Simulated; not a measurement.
CH2F2 on the (001) surface of MoS$_{2}$, space group R3m (No. 160) (top face towards +c; held atoms: 1, 2, 3, 4), one molecule per 34.4 Å². Starting structure (heteroatom down, lowest atom F over a top S site; the molecule's atoms stand last):

```xyz
17
Lattice="6.3059 0.0000 0.0000 -3.1529 5.4611 0.0000 0.0000 0.0000 23.0175" Properties=species:S:1:pos:R:3 pbc="T T T"
S     3.1529    1.8204    8.0000
S     1.5765    4.5509    8.0000
S     0.0000    1.8204    8.0000
S    -1.5765    4.5509    8.0000
Mo    1.5765    0.9102    9.5680
Mo    0.0000    3.6407    9.5680
Mo    4.7294    0.9102    9.5680
Mo    3.1529    3.6407    9.5680
S     3.1529    1.8204   11.1360
S     1.5765    4.5509   11.1360
S     0.0000    1.8204   11.1360
S    -1.5765    4.5509   11.1360
F    -0.3472    4.6215   15.5963
C    -1.6290    4.5479   15.0865
F    -1.5765    4.5509   13.7060
H    -2.2168    5.4214   15.4361
H    -2.1129    3.6128   15.4361
```

Method: DFT PBE+D3(BJ), scalar-relativistic, plane waves, PAW. Settings: cutoff 420 eV, Γ-centred mesh 3×3×1 on the computed 17-atom cell, Gaussian smearing of 0.05 eV; no spin polarisation. The cell repeats along c with a dipole correction in the vacuum.

E_ads is per molecule, from the clean relaxed slab and the free relaxed molecule; negative means bound; no zero-point or thermal terms, forces under 0.04 eV/Å, and the free molecule is spin-polarised where open-shell. Heights count from the highest slab atom.

Task: How strongly does it adsorb?

Result: -0.16 eV.

Task: Does the molecule survive, and how close does it come to the surface?

Result: It stays whole. Its lowest atom lies 2.98 Å over the highest slab atom; shortest contacts H–S 3.30 Å.

Task: How does the dipole along +c change?

Result: The dipole changes by -0.163 e·Å a cell.

Each end is the local minimum that its start leads to.

Wall times, where recorded: PBE+D3(BJ) single point (3 runs, 5 to 17 atoms), 1.9 to 11 s each on 4 threads; PBE+D3(BJ) cell relaxation (3 atoms), 31 s on one thread; PBE+D3(BJ) relaxation (5 runs, 5 to 17 atoms), 11 s to 4.3 min each on 4 threads. They ran on various Arm Neoverse and Intel Xeon processors. Launch command of the longest: `dft run input.yaml --threads 4 --pin off --max-ram 10240MiB --backend cpu --events-out ev --progress --plain --runs-dir out`. The times give a sense of scale, and aren't a controlled comparison. The hosts were shared with other jobs. The program was a development build.
